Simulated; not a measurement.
# SrGe2Pd2: one candidate structure, part 2 of 2

Where does SrGe2Pd2 go from the start given, structure listed in a database for this formula (I4/mmm, No. 139)?

DFT PBEsol, scalar-relativistic, plane waves, PAW. The steps go on from the part before.

## (4) Changing settings: xc lda, preconditioner none, ecutwfc left out

Contents of input.yaml:

```yaml
crystal:
  lattice:
    - [-2.1823750683, 2.1823750683, 5.0977036302]
    - [2.1823750683, -2.1823750683, 5.0977036302]
    - [2.1823750683, 2.1823750683, -5.0977036302]
  atoms:
    - { symbol: Sr, position: [0.0, 0.0, 0.0] }
    - { symbol: Ge, position: [0.6289907842, 0.6289907842, 0.0] }
    - { symbol: Ge, position: [0.3710092158, 0.3710092158, 0.0] }
    - { symbol: Pd, position: [0.25, 0.75, 0.5] }
    - { symbol: Pd, position: [0.75, 0.25, 0.5] }
kpoints:
  mp_grid: { grid: [12, 12, 12] }
hamiltonian:
  xc: lda
scf:
  occupations: { method: gaussian, width: 0.1 }
  mixing: { preconditioner: none }
output:
  forces: true
  eigenvalues: true
  stress: true
```

Launch:

```sh
$ dft run input.yaml --threads 1 --pin off --max-ram 2560MiB --backend cpu --events-out ev --progress --plain --runs-dir out
```

Log (excerpt; [...] marks lines left out):

```text
Warning: RAYON_NUM_THREADS=1 ignored (pool sized by the plan → 1); use --threads N
[...]
Pseudopotentials: kind: paw
Pseudopotential: Sr, paw, valence charge 10, recommended cutoff 420 eV (normal), Sr.paw
Pseudopotential: Ge, paw, valence charge 14, recommended cutoff 420 eV (normal), Ge.paw
Pseudopotential: Pd, paw, valence charge 18, recommended cutoff 420 eV (normal), Pd.paw
Functional definition: SPW92
[...]
Crystal: 5 atoms, lattice volume = 97.117 Å³
Basis set: ecut = 420 eV, 1921 PW (Γ)
Bands: 45, of which v1, the nominal top of the filled ones, is band 37 counted from 1 (36 counted from 0)
Symmetry: 16 space group operations
Space group: I4/mmm (ITA 139), of the structure as read, at distance tolerance 4.6e-5 Å
k-points: 163 of 1728
[...]
SCF iter   1: F=—  HF=-25568.726839 eV  |F-HF|=—  |Δ(HF+E_count)|=         —  Δρ=7.21e-3  dr2=3.76e-2  ethr=1.77e-3  ⟨swp⟩=6.9  Hψ=30220  notcnv=0  defer=51
[...]
SCF iter   7: F=-25568.720313 eV  HF=-25568.720313 eV  |F-HF|=3.57e-8  |Δ(HF+E_count)|=   2.94e-7  Δρ=8.48e-6  dr2=5.77e-8  ethr=1.35e-10  ⟨swp⟩=9.0  Hψ=37075  notcnv=0
[...]
SCF converged after 7 iterations
Free energy (F): -25568.720313 eV
[...]
E sigma→0 (E₀):  -25568.713185 eV
Entropy (-TS):   -0.014257 eV (-2.851 meV/atom)
Fermi energy:    13.090459 eV
[...]
--- Forces (eV/Å), atoms counted from 1 ---
  atom   1  Sr    -0.00000000     0.00000000     0.00000000
  atom   2  Ge     0.00000000     0.00000000     0.16278198
  atom   3  Ge     0.00000000     0.00000000    -0.16278198
  atom   4  Pd     0.00000000    -0.00000000     0.00000000
  atom   5  Pd     0.00000000    -0.00000000     0.00000000
[...]
--- Stress (GPa, compression-positive) ---
       -3.217987      -0.000000       0.000000
       -0.000000      -3.217987       0.000000
        0.000000       0.000000      -2.962743
  P = ⅓ Tr σ = -3.1329 GPa (-31.329 kbar)
--- Band table (eV; the first three rows and the last of 163) ---
[...]
```

It took 36 s on 1 thread of Arm Neoverse V2, shared host; peak memory 0.69 GiB.

| run | ending | energy change | pressure (GPa) | gap (eV) | force (eV/Å) | cycles | time |
| --- | --- | --- | --- | --- | --- | --- | --- |
| step 3 | converged | - | 0.0 | 0.00 | 0.01 | - | 2.7 min |
| variant | converged | not comparable | -3.1 | 0.00 | 0.16 | 7 | 36 s |

A change of functional puts the total energy on another scale; the pressure goes from 0.0 to -3.1 GPa and the largest force goes from 0.01 to 0.16 eV/Å. At this fixed cell a lower pressure means that this functional prefers a smaller volume than the reference.

## (5) Results

The summary covers parts 1 to 2. Changes of volume or cell count from the first structure of part 1.

Formation energies count from the elements, computed with the same settings in runs not shown here.

| quantity | value |
| --- | --- |
| cell (conventional) | a = 4.365 Å, b = 4.365 Å, c = 10.195 Å, α = 90.00°, β = 90.00°, γ = 90.00° |
| space group | I4/mmm (No. 139) |
| volume | 19.42 Å³/atom |
| gap on the mesh | none (metal) |
| formation energy from the elements | -0.742 eV/atom |

**Reading.** The space group stayed I4/mmm, and from the first guess the volume went from 19.92 to 19.42 Å³/atom. With -0.74 eV/atom it lies under the elements, which doesn't yet make it stable against other compounds of them.
